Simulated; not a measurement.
# Mo2C: what symmetry allows forces and stress to be

```
CELL_PARAMETERS angstrom
2.97974 0.00000 0.00000
-1.48987 2.58053 0.00000
0.00000 0.00000 4.59271
ATOMIC_POSITIONS crystal
Mo 0.33333 0.66667 0.21017
Mo 0.66667 0.33333 0.78983
C 0.00000 0.00000 0.50000
```

Level of theory: DFT PBE, scalar-relativistic, plane waves, PAW.

Plane waves to 420 eV, a k mesh through Γ of 15×15×10 on the computed 3-atom cell and Gaussian smearing (0.10 eV); no spin polarisation.

This distorted cell has space group P-3m1, with 12 operations.

Problem. Without a calculation: in which directions can each atom feel a force?

Solution. A force must be left unchanged by every operation that keeps its atom in place, so it lies in the space that those operations leave fixed. Atoms that the group maps onto each other feel forces of one size.
| atom | site symmetry | operations at the site | equivalent to atom | allowed force (Cartesian) |
| --- | --- | --- | --- | --- |
| Mo1 | 3m. | 6 | 1 | along (0.00, 0.00, 1.00) |
| Mo2 | 3m. | 6 | 1 | along (0.00, 0.00, 1.00) |
| C3 | -3m. | 12 | 3 | none |

That leaves 1 independent force component of 9. A relaxation in this cell that keeps the symmetry moves the atoms in these directions alone.

Problem. And the stress tensor?

Solution. It must be invariant under the point group, which leaves 2 independent components: yz, xz, xy vanish; xx = yy.

Problem. Do the computed values obey this?

Solution. Yes. Forces (eV/Å):
```
Mo1  0.000  0.000  4.915
Mo2  0.000  0.000 -4.915
C3   0.000  0.000  0.000
```

Stress (GPa, compression positive, xx yy zz yz xz xy): 14.74 14.74 24.48 0.00 0.00 0.00. The program imposes the same operations on density, forces and stress, so this confirms the analysis and is no independent test of the calculation.

The PBE single point behind this (3 atoms in its input) took 7.3 s (wall time) on one thread (processor not recorded). The program was a development build.
